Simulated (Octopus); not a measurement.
# SnS2 (Berndtite-2T) under changes of volume

One of the cells (22.432 Å³/atom); the others are scaled copies at fixed shape and fractional positions:

```
CELL_PARAMETERS angstrom
3.63900 0.00000 0.00000
-1.81950 3.15147 0.00000
0.00000 0.00000 5.86800
ATOMIC_POSITIONS crystal
Sn 0.00000 0.00000 0.00000
S 0.66667 0.33333 0.75000
S 0.33333 0.66667 0.25000
```

| Item | Value |
| --- | --- |
| Program | Octopus 16.4 |
| Functional | PBEsol |
| Potentials or basis | pseudodojo_pbesol (PseudoDojo 0.4, PBEsol) |
| Grid spacing | 0.130 × 0.130 × 0.133 Å |
| k mesh | 8 × 8 × 5 |
| Occupations | fermi-dirac, width 0.05 eV |
| Spin | no spin polarisation |

```csv
volume (Å³/atom),energy over the lowest point (meV/atom),gap on the mesh (eV),largest force (eV/Å)
21.086,33.06,1.48,0.818
21.535,16.81,1.44,0.573
21.983,4.96,1.39,0.346
22.432,0.09,1.35,0.138
22.880,0.00,1.31,0.054
23.329,3.64,1.27,0.230
23.778,?,?,?
```

Question: What does the run at 23.778 Å³/atom give?

Answer: Energy over the lowest point 11.55 meV/atom; gap on the mesh 1.23 eV; largest force 0.392 eV/Å.

Worked out: A Birch-Murnaghan fit of order 3 (a polynomial in V^(-2/3)) to the other rows has its minimum at 22.69 Å³/atom with B0 = V·E''(V) = 84 GPa and B' = 4.0 at fixed shape and positions, which overstates the stiffness. It gives 11.92 meV/atom at 23.778 Å³/atom, against the run's 11.55. A straight line through the other rows of the gap, of slope -2.09 eV per unit of ln V, extrapolates to 1.23 eV, against the run's 1.23.

Energies are extrapolated to zero smearing.

Caveats: spin-orbit coupling is left out, which moves the levels of the heavy elements; an odd mesh through Γ misses points on the zone boundary, where band edges often lie; this functional lacks dispersion, which binds the layers, so the pressure and a relaxed spacing across them are unreliable.

Time and hardware: 5 of the runs behind this (PBEsol equation of state; inputs of 3 atoms) took 8.3 to 10 min of wall time each (median 10 min), on one thread of Arm Neoverse V1 or Intel Xeon Platinum 8488C (Sapphire Rapids). Launch command: `OMP_NUM_THREADS=1 octopus > out.log`. The hosts were shared with other jobs, which can slow a run.
